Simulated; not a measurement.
# Cr (Im-3m): further runs, part 2 of 2

The steps go on from the part before.

### Step 3. Relaxation of cell and atoms, revPBE+D4, collinear spin, ferromagnetic start

File input.yaml:

```yaml
crystal:
  lattice:
    - [-1.4844496776, 1.4844496776, 1.4844496776]
    - [1.4844496776, -1.4844496776, 1.4844496776]
    - [1.4844496776, 1.4844496776, -1.4844496776]
  atoms:
    - { symbol: Cr, position: [0.0, 0.0, 0.0], spin: 3.0 }
kpoints:
  mp_grid: { grid: [12, 12, 12] }
scf:
  occupations: { method: fermi_dirac, width: 0.05 }
hamiltonian:
  xc: revpbe
  dispersion: d4
  pseudopotentials: { kind: all_electron, lapw: { basis_error: 0.001 } }
magnetization:
  spin_polarized: true
output:
  forces: true
  stress: true
relax:
  f_tol: 0.01
  max_steps: 60
  cell: {}
```

Potentials or basis: all-electron LAPW, scalar-relativistic.

The run is started by

```sh
> dft run input.yaml --threads 2 --pin off --max-ram 6144MiB --backend cpu --events-out ev --progress --plain --runs-dir out
```

Output:

```text
Warning: RAYON_NUM_THREADS=2 ignored (pool sized by the plan → 2); use --threads N
The last accepted step is kept in <dir> (removed where the run ends without a failure and the disk answers)
LAPW: plane waves up to 8.846 Å⁻¹, error target 1.0e-3 eV per atom; small_component_spin mean_spin; Cr in spheres of 1.247 Å, 14 of its electrons in bands, Dirac shells [] (how accurate: hamiltonian.pseudopotentials.lapw.basis_error, Limitations)
Engine: dft, aarch64-unknown-linux-gnu
Pseudopotentials: kind: all_electron
Pseudopotential: Cr, LAPW, valence charge 14, lapw/all_electron/scalar/gaussian/Cr, Koelling and Harmon's equation, gaussian nucleus
Functional definition: revPBE
  parameter kappa = 1.245
  parameter beta = 0.06672455060314922
  exchange = pbe_x(kappa = kappa, mu = beta*pi^2/3)
  correlation = pbe_c(beta = beta)
Crystal: 1 atoms, lattice volume = 13.084 Å³
Basis set: ecut = 298.1465157588797 eV, 141 PW (Γ), exchange–correlation at level 2
Bands: 13, of which v1, the nominal top of the filled ones, is band 7 counted from 1 (6 counted from 0)
Symmetry: 48 space group operations
Space group: Im-3m (ITA 229), of the structure as read, at distance tolerance 2.4e-5 Å
Magnetic group: BNS 229.140 (UNI 1642), of the structure as read, at distance tolerance 2.4e-5 Å
k-points: 72 of 1728
Non-local potential: Cr, projectors of the file, none
Initial density: superposition of atomic densities (chi_scale 0.1, normalization cell)
Starting moments: Σ|m| = 3 μB on 1 of 1 site
Initial wavefunctions: plane waves of lowest kinetic energy (no species holds an atomic orbital)
Functional: x = revpbe(κ = 1.245, μ = 0.2195149727645171), c = pbe(β = 0.06672455060314922)
iter 1 solved again at ethr=1.54e-3 eV; its pass at ethr=1.00e-1 eV (dr2=2.15e-1 eV) is discarded
SCF iter   1: F=—  HF=-28597.687046 eV  |F-HF|=—  |Δ(HF+E_count)|=         —  Δρ=5.29e-2 (↑5.29e-2 ↓3.66e-2)  dr2=2.16e-1  dr2_m=1.67e-1  M=2.098 μB ∫|m|=2.098 μB  β_m=0.30  ethr=1.54e-3  ⟨swp⟩=2.1  Hψ=12273  notcnv=0
Mixer restart at iter 1: flushing history
preconditioner: auto → none  [metal: Δε(μ)=0.006 eV  Ē_g=11.316 eV  σ=0.050 eV  W_gap=0.03  n_scr=0 (ndim 8)  ℏωp=25.1 eV  f_vac=0.000  D(μ)=2.13/eV (n_scr^D=42)]
SCF iter   2: F=—  HF=-28599.875082 eV  |F-HF|=—  |Δ(HF+E_count)|=         —  Δρ=1.20e-1 (↑1.20e-1 ↓1.10e-1)  dr2=3.05e-2  dr2_m=1.57e0  M=0.137 μB ∫|m|=0.142 μB  β_m=1.00  ethr=1.54e-3  ⟨swp⟩=2.1  Hψ=5632  notcnv=0
[... 54 lines left out ...]
SCF iter   2: F=—  HF=-28599.762090 eV  |F-HF|=—  |Δ(HF+E_count)|=   5.75e-9  Δρ=4.79e-7 (↑4.79e-7 ↓4.79e-7)  dr2=6.02e-11  dr2_m=7.79e-19  M=-0.000 μB ∫|m|=0.000 μB  β_m=0.65  ethr=2.67e-12  ⟨swp⟩=2.0  Hψ=4782  notcnv=0
SCF iter   3: F=-28599.762090 eV  HF=-28599.762090 eV  |F-HF|=1.82e-11  |Δ(HF+E_count)|=  5.02e-10  Δρ=1.07e-7 (↑1.07e-7 ↓1.07e-7)  dr2=2.94e-12  dr2_m=3.77e-20  M=-0.000 μB ∫|m|=0.000 μB  ethr=1.00e-12  ⟨swp⟩=2.0  Hψ=4782  notcnv=0
the starting moments were not kept: the SCF closed with an absolute magnetisation of 3.4e-10 μB, where they sum to 3 μB in size (1 site). That is at most 0.1 of that sum. Measured as dr2_m measures the in/out step, that magnetisation stands 7.1e-21 eV from none, at or under the dr2_threshold of 1.0e-7 eV: it is no larger than a step whose dr2_m would equal this threshold.
SCF 5 converged in 3 iterations: F = -28599.762090 eV  dr2 = 2.94e-12
relax step   5: F+E_penalty+E_count = -28599.76208997 eV  Δ(F+E_penalty+E_count) = +6.317e-8 eV  max|allowed force component| = 0.000e0 eV/Å  Δτ_max = 0.0000 Å  P = +0.001 GPa  Ω = 11.235 Å³  stress off target by 5.85e-4 GPa  SCF on the basis re-selected at this cell (its energy is not comparable with the rows above)  (3 SCF iters)
basis re-selected at this cell: Δ(F+E_penalty+E_count) = +6.317e-8 eV, ΔP = +0.000 GPa vs the last step (what re-selecting the basis moved, after the strain that the cell walked since its last selection, with what the two solves' SCF thresholds leave and, on support functions, any second-order correction that the steps lacked; it is no measure of the basis error at this ecutwfc). This SCF's stress stands 5.85e-4 GPa from its target on what of the cell is left free (relax.cell.stress_tol is 5.00e-2 GPa) and its largest allowed force component is 0.00e0 eV/Å (relax.f_tol is 1.00e-2 eV/Å): within both
SCF converged after 3 iterations
Magnetization: -0.0000 μB (7.0000 up, 7.0000 down)
Absolute magnetization: 0.0000 μB (∫|ρ↑−ρ↓|)
Spin contamination: 0.0000 ħ² per cell (⟨S²⟩ above its minimum at these occupations)
Per-site moments (μB) at R_I (Å): [(-3.18944870514315e-11, 1.1852460104045857)]
Free energy (F): -28599.762090 eV
Harris-Foulkes:  -28599.762090 eV  (|F-HF|=1.82e-11)
Internal energy: -28599.758384 eV  (E = F + TS)
E sigma→0 (E₀):  -28599.760237 eV
Entropy (-TS):   -0.003706 eV (-3.706 meV/atom)
Fermi energy:    20.699686 eV
--- Per-component energies (eV) ---
  E_band       = -127.525948
  E_kinetic    = 28934.379864
  E_xc         = -1331.729770
  E_electrostatic = -56201.635045  (all electrons and nuclei)
  E_disp       = -0.773434  (pairwise vdW)
  E_smearing   = -0.003706  (= −TS)
  E_closure    = 0.000000  (closes the sum)
  E_atoms      = -28589.864033  (free atoms, spherical and without spin; not in F)
  Σ components = -28599.762090   (vs F -28599.762090, Δ=0.00e0)
  Basis errors (estimates in eV, not in F): energy 2.6e-4 per atom: plane waves 2.3e-4 (1.3e-4 summed), levels above the bands 4.0e-115, relativity 7.0e-9, radial functions 3.4e-5, core shells 3.3e-7; eigenvalues (radial functions only) 1.4e-6; not estimated: angular momenta, meshes, grids; target (lapw.basis_error) 1.0e-3; muffin-tin radii Cr 1.185 Å
--- Forces (eV/Å), atoms counted from 1 ---
  atom   1  Cr     0.00000000    -0.00000000     0.00000000
  max |Σ_I F_I| component: 2.79e-31 eV/Å
--- Stress (GPa, compression-positive) ---
        0.000585       0.000000      -0.000000
        0.000000       0.000585       0.000000
       -0.000000       0.000000       0.000585
  P = ⅓ Tr σ = 0.0006 GPa (0.006 kbar)
--- Relaxed structure (4 steps of the walk, 4 accepted, 1 SCFs on fresh bases) ---
  F+E_penalty+E_count = -28599.76208997 eV   max|allowed force component| = 0.000e0 eV/Å   (the final SCF, on the basis selected at the relaxed cell)
  cell:  # Å, volume = 11.2351 Å³
    - [-1.41093219249467, 1.41093219249467, 1.41093219249467]
    - [1.41093219249467, -1.41093219249467, 1.41093219249467]
    - [1.41093219249467, 1.41093219249467, -1.41093219249467]
  atoms:
    - { symbol: Cr, position: [0.0, 0.0, 0.0] }
```

Run time: 14 s. Hardware: 2 threads of Arm Neoverse V2, shared host; peak memory 0.34 GiB.

What came out:

| Item | Value |
| --- | --- |
| Free energy | -28599.7621 eV |
| Relaxed volume | 11.24 Å³/atom |
| Relaxed cell | a = 2.444 Å, b = 2.444 Å, c = 2.444 Å, α = 109.47°, β = 109.47°, γ = 109.47° |
| Space group after relaxing (to 0.05 Å) | Im-3m (No. 229) |
| Energy gained by relaxing | 196.7 meV/atom |
| Ionic steps | 5 |
| Pressure after relaxing | 0.0 GPa |
| Net moment | 0.00 μB per cell |
| Absolute moment | 0.00 μB per cell |

Step by step:
```tsv
step	energy change (eV)	largest force (eV/Å)	volume (Å³)
1	0.0000	0.0000	13.08
2	-0.1967	0.0000	11.25
3	-0.1967	0.0000	11.23
4	-0.1967	0.0000	11.24
5	-0.1967	0.0000	11.24
```

Final structure:
```xyz
1
Lattice="-1.4109 1.4109 1.4109 1.4109 -1.4109 1.4109 1.4109 1.4109 -1.4109" Properties=species:S:1:pos:R:3 pbc="T T T"
Cr    0.0000    0.0000    0.0000
```

Caveat: the starting moments collapsed, and a magnetic state may lie lower; the starting moments weren't kept.

### Step 4. Relaxation of cell and atoms, PBEsol+D4, collinear spin, ferromagnetic start

Edit input.yaml of step 3 so:

```diff
@@ -12,3 +12,3 @@
 hamiltonian:
-  xc: revpbe
+  xc: pbesol
   dispersion: d4
```

The run is started by

```sh
> dft run input.yaml --threads 2 --pin off --max-ram 6144MiB --backend cpu --events-out ev --progress --plain --runs-dir out
```

Wall time 18 s (2 threads of Arm Neoverse V2, shared host); peak memory 0.34 GiB.

The run converged. Its results:

| Item | Value |
| --- | --- |
| Free energy | -28567.5371 eV |
| Relaxed volume | 10.99 Å³/atom |
| Relaxed cell | a = 2.426 Å, b = 2.426 Å, c = 2.426 Å, α = 109.47°, β = 109.47°, γ = 109.47° |
| Space group after relaxing (to 0.05 Å) | Im-3m (No. 229) |
| Energy gained by relaxing | 266.3 meV/atom |
| Ionic steps | 6 |
| Pressure after relaxing | 0.0 GPa |
| Net moment | 0.00 μB per cell |
| Absolute moment | 0.00 μB per cell |

Step by step:
```
step  energy change (eV)  largest force (eV/Å)  volume (Å³)
   1              0.0000                0.0000        13.08
   2             -0.2603                0.0000        11.26
   3             -0.2656                0.0000        10.90
   4             -0.2663                0.0000        10.99
   5             -0.2663                0.0000        10.99
   6             -0.2663                0.0000        10.99
```

Final structure:
```
Cr
1.0
    -1.40052    1.40052    1.40052
     1.40052   -1.40052    1.40052
     1.40052    1.40052   -1.40052
Cr
1
Cartesian
  0.0000 0.0000 0.0000
```

Caveat: the volume moved by over 15 %; the starting moments collapsed, and a magnetic state may lie lower; the starting moments weren't kept.

### Step 5. Single point, PBE, collinear spin, ferromagnetic start

Edit input.yaml of step 4 so:

```diff
@@ -10,6 +10,5 @@
 scf:
-  occupations: { method: fermi_dirac, width: 0.05 }
+  occupations: { method: gaussian, width: 0.023 }
 hamiltonian:
-  xc: pbesol
-  dispersion: d4
+  xc: pbe
   pseudopotentials: { kind: all_electron, lapw: { basis_error: 0.001 } }
@@ -20,5 +19,2 @@
   stress: true
-relax:
-  f_tol: 0.01
-  max_steps: 60
-  cell: {}
+  eigenvalues: true
```

The run is started by

```sh
> dft run input.yaml --threads 2 --pin off --max-ram 6144MiB --backend cpu --events-out ev --progress --plain --runs-dir out
```

It took 6.2 s on 2 threads of Arm Neoverse V2, shared host; peak memory 0.28 GiB.

The run converged. Its results:

```yaml
Free_energy: -28595.6598 eV
Pressure: -25.0 GPa
Band_gap_on_the_k_mesh: none (metal or under the smearing width)
Net_moment: 0.00 μB per cell
Absolute_moment: 0.00 μB per cell
```

Levels at points of the mesh, in eV from the Fermi level:
Spin up:
| k point | band 5 | band 6 | band 7 | band 8 | band 9 | band 10 |
| --- | --- | --- | --- | --- | --- | --- |
| (0.00, 0.00, 0.00) | -7.39 | -0.70 | -0.70 | -0.70 | 1.06 | 1.06 |
| (0.00, 0.00, -0.50) | -3.82 | -2.01 | 0.86 | 1.03 | 1.33 | 2.46 |
| (-0.50, -0.50, -0.50) | -3.57 | -3.57 | 2.13 | 2.13 | 2.13 | 9.54 |
Spin down:
```csv
k point,band 4,band 5,band 6,band 7,band 8,band 9,band 10,band 11
"(0.00, 0.00, 0.00)",-42.75,-7.39,-0.70,-0.70,-0.70,1.06,1.06,21.33
"(0.00, 0.00, -0.50)",-42.75,-3.82,-2.01,0.86,1.03,1.33,2.46,8.56
"(-0.50, -0.50, -0.50)",-43.19,-3.57,-3.57,2.13,2.13,2.13,9.54,9.54
```

Caveat: the starting moments collapsed, and a magnetic state may lie lower; so large a pressure means that the cell lies far from this level's equilibrium, or that cutoff or potentials fall short; the starting moments weren't kept.
